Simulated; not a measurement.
Input, command and steps of a relaxation.

```yaml
crystal:
  lattice:
    - [6.3888, 0.0, 0.0]
    - [0.0, 3.22075, 5.7231]
    - [0.0, -3.22075, 5.7231]
  atoms:
    - { symbol: Sn, position: [0.1702, 0.4592, 0.803] }
    - { symbol: Sn, position: [0.8298, 0.803, 0.4592] }
    - { symbol: Sn, position: [0.3298, 0.9592, 0.303] }
    - { symbol: Sn, position: [0.6702, 0.303, 0.9592] }
    - { symbol: Sn, position: [0.3303, 0.0438, 0.7114] }
    - { symbol: Sn, position: [0.6697, 0.7114, 0.0438] }
    - { symbol: Sn, position: [0.1697, 0.5438, 0.2114] }
    - { symbol: Sn, position: [0.8303, 0.2114, 0.5438] }
    - { symbol: Pd, position: [0.0, 0.0, 0.0] }
    - { symbol: Pd, position: [0.5, 0.5, 0.5] }
basis:
  ecutwfc: 500
kpoints:
  mp_grid: { grid: [6, 6, 6] }
hamiltonian:
  xc: r2scan
scf:
  occupations: { method: gaussian, width: 0.1 }
output:
  forces: true
  stress: true
  eigenvalues: true
relax:
  adjacent_minimum: "off"
  f_tol: 0.005
  max_steps: 80
  cell: { stress_tol: 0.05 }
```

```bash
dft run input.yaml --threads 2 --pin off --max-ram 5120MiB --backend cpu --events-out ev --progress --plain --runs-dir out
```

Theory: DFT r2SCAN, scalar-relativistic, plane waves, PAW.

Of 5 frames 5 are shown, positions in Å and forces in eV/Å; the SCF threshold varies from step to step. Steps run on the plane waves of an earlier cell, with a Pulay correction in the pressure. The basis is chosen afresh for the last frame, the zero of the energies, and at times for earlier ones too; energy and pressure step there, also at an unchanged geometry.

```xyz
10
Lattice="6.3888 0.0000 0.0000 0.0000 3.2207 5.7231 0.0000 -3.2207 5.7231" Properties=species:S:1:pos:R:3:forces:R:3 pbc="T T T" step=1 free_energy_over_end_meV_per_atom=4.62 pressure_GPa=1.72
Sn    1.0874   -1.1073    7.2237    0.0026    0.0055   -0.0717
Sn    5.3014    1.1073    7.2237   -0.0026   -0.0055   -0.0717
Sn    2.1070    2.1135    7.2237   -0.0026    0.0055   -0.0717
Sn    4.2818   -2.1135    7.2237    0.0026   -0.0055   -0.0717
Sn    2.1102   -2.1502    4.3221    0.0470    0.0506   -0.0341
Sn    4.2786    2.1502    4.3221   -0.0470   -0.0506   -0.0341
Sn    1.0842    1.0706    4.3221   -0.0470    0.0506   -0.0341
Sn    5.3046   -1.0706    4.3221    0.0470   -0.0506   -0.0341
Pd    0.0000    0.0000    0.0000    0.0000    0.0000    0.2115
Pd    3.1944    0.0000    5.7231    0.0000    0.0000    0.2115
10
Lattice="6.4807 0.0000 0.0000 0.0000 3.2717 5.8508 0.0000 -3.2717 5.8508" Properties=species:S:1:pos:R:3:forces:R:3 pbc="T T T" step=2 free_energy_over_end_meV_per_atom=3.86 pressure_GPa=-1.58
Sn    1.1041   -1.1325    7.3527    0.0038   -0.0112    0.0161
Sn    5.3765    1.1325    7.3527   -0.0038    0.0112    0.0161
Sn    2.1362    2.1392    7.3527   -0.0038   -0.0112    0.0161
Sn    4.3445   -2.1392    7.3527    0.0038    0.0112    0.0161
Sn    2.1392   -2.1513    4.4353    0.0012    0.0266   -0.0351
Sn    4.3414    2.1513    4.4353   -0.0012   -0.0266   -0.0351
Sn    1.1011    1.1204    4.4353   -0.0012    0.0266   -0.0351
Sn    5.3796   -1.1204    4.4353    0.0012   -0.0266   -0.0351
Pd    0.0000    0.0000    0.0306    0.0000    0.0000    0.0378
Pd    3.2403    0.0000    5.8814    0.0000    0.0000    0.0378
10
Lattice="6.4405 0.0000 0.0000 0.0000 3.2447 5.7960 0.0000 -3.2447 5.7960" Properties=species:S:1:pos:R:3:forces:R:3 pbc="T T T" step=3 free_energy_over_end_meV_per_atom=0.33 pressure_GPa=-0.18
Sn    1.0963   -1.1176    7.2961    0.0003   -0.0017   -0.0035
Sn    5.3442    1.1176    7.2961   -0.0003    0.0017   -0.0035
Sn    2.1240    2.1270    7.2961   -0.0003   -0.0017   -0.0035
Sn    4.3165   -2.1270    7.2961    0.0003    0.0017   -0.0035
Sn    2.1272   -2.1403    4.3826    0.0064    0.0202   -0.0223
Sn    4.3133    2.1403    4.3826   -0.0064   -0.0202   -0.0223
Sn    1.0930    1.1043    4.3826   -0.0064    0.0202   -0.0223
Sn    5.3475   -1.1043    4.3826    0.0064   -0.0202   -0.0223
Pd    0.0000    0.0000    0.0283    0.0000    0.0000    0.0516
Pd    3.2203    0.0000    5.8243    0.0000    0.0000    0.0516
10
Lattice="6.4332 0.0000 0.0000 0.0000 3.2384 5.7985 0.0000 -3.2384 5.7985" Properties=species:S:1:pos:R:3:forces:R:3 pbc="T T T" step=4 free_energy_over_end_meV_per_atom=0.16 pressure_GPa=0.00
Sn    1.0937   -1.1126    7.2992    0.0015    0.0002    0.0022
Sn    5.3396    1.1126    7.2992   -0.0015   -0.0002    0.0022
Sn    2.1229    2.1258    7.2992   -0.0015    0.0002    0.0022
Sn    4.3103   -2.1258    7.2992    0.0015   -0.0002    0.0022
Sn    2.1232   -2.1264    4.3786   -0.0019    0.0011   -0.0024
Sn    4.3100    2.1264    4.3786    0.0019   -0.0011   -0.0024
Sn    1.0934    1.1120    4.3786    0.0019    0.0011   -0.0024
Sn    5.3398   -1.1120    4.3786   -0.0019   -0.0011   -0.0024
Pd    0.0000    0.0000    0.0401    0.0000    0.0000    0.0002
Pd    3.2166    0.0000    5.8386    0.0000    0.0000    0.0002
10
Lattice="6.4332 0.0000 0.0000 0.0000 3.2384 5.7985 0.0000 -3.2384 5.7985" Properties=species:S:1:pos:R:3:forces:R:3 pbc="T T T" step=5 free_energy_over_end_meV_per_atom=0.00 pressure_GPa=0.00
Sn    1.0937   -1.1126    7.2992    0.0015    0.0002    0.0022
Sn    5.3396    1.1126    7.2992   -0.0015   -0.0002    0.0022
Sn    2.1229    2.1258    7.2992   -0.0015    0.0002    0.0022
Sn    4.3103   -2.1258    7.2992    0.0015   -0.0002    0.0022
Sn    2.1232   -2.1264    4.3786   -0.0019    0.0011   -0.0024
Sn    4.3100    2.1264    4.3786    0.0019   -0.0011   -0.0024
Sn    1.0934    1.1120    4.3786    0.0019    0.0011   -0.0024
Sn    5.3398   -1.1120    4.3786   -0.0019   -0.0011   -0.0024
Pd    0.0000    0.0000    0.0401    0.0000    0.0000    0.0005
Pd    3.2166    0.0000    5.8386    0.0000    0.0000    0.0005
```

Time: 28 min on 2 threads of AMD EPYC (Zen 3) (shared host), peak memory 1.6 GiB.